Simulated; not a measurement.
Input and command of a plane-wave DFT calculation:

```yaml
crystal:
  lattice:
    - [4.3944816173, 0.0, 0.0]
    - [0.0, 4.3944816173, 0.0]
    - [0.0, 0.0, 4.3944816173]
  atoms:
    - { symbol: Ta, position: [0.0, 0.5, 0.5] }
    - { symbol: Ta, position: [0.5, 0.0, 0.5] }
    - { symbol: Ta, position: [0.5, 0.5, 0.0] }
    - { symbol: Ta, position: [0.0, 0.0, 0.0] }
    - { symbol: C, position: [0.5, 0.0, 0.0] }
    - { symbol: C, position: [0.0, 0.5, 0.0] }
    - { symbol: C, position: [0.0, 0.0, 0.5] }
basis:
  ecutwfc: 420
kpoints:
  mp_grid: { grid: [8, 8, 8] }
hamiltonian:
  xc: pbe
scf:
  occupations: { method: gaussian, width: 0.1 }
output:
  forces: true
  stress: true
  eigenvalues: true
  write_density: true
  write_potential: true
  elf: true
  volumetric_format: npy
```

```bash
dft run input.yaml --threads 2 --pin off --max-ram 5120MiB --backend cpu --events-out ev --progress --plain --runs-dir out
```

Processor: Intel(R) Xeon(R) Platinum 8259CL CPU @ 2.50GHz (Skylake/Cascade Lake), 2 threads, on a host shared with other jobs.

Q: How long does it run, and how much memory does it take?

A: About 6.6 s on 2 threads of Intel(R) Xeon(R) Platinum 8259CL CPU @ 2.50GHz (Skylake/Cascade Lake), with other jobs on the host, peak memory 0.6 GiB. It solves 39 bands at 35 k points (the mesh reduced by the symmetry that the task leaves, which can be less than the crystal's) with about 1647 plane waves, in 7 SCF iterations.
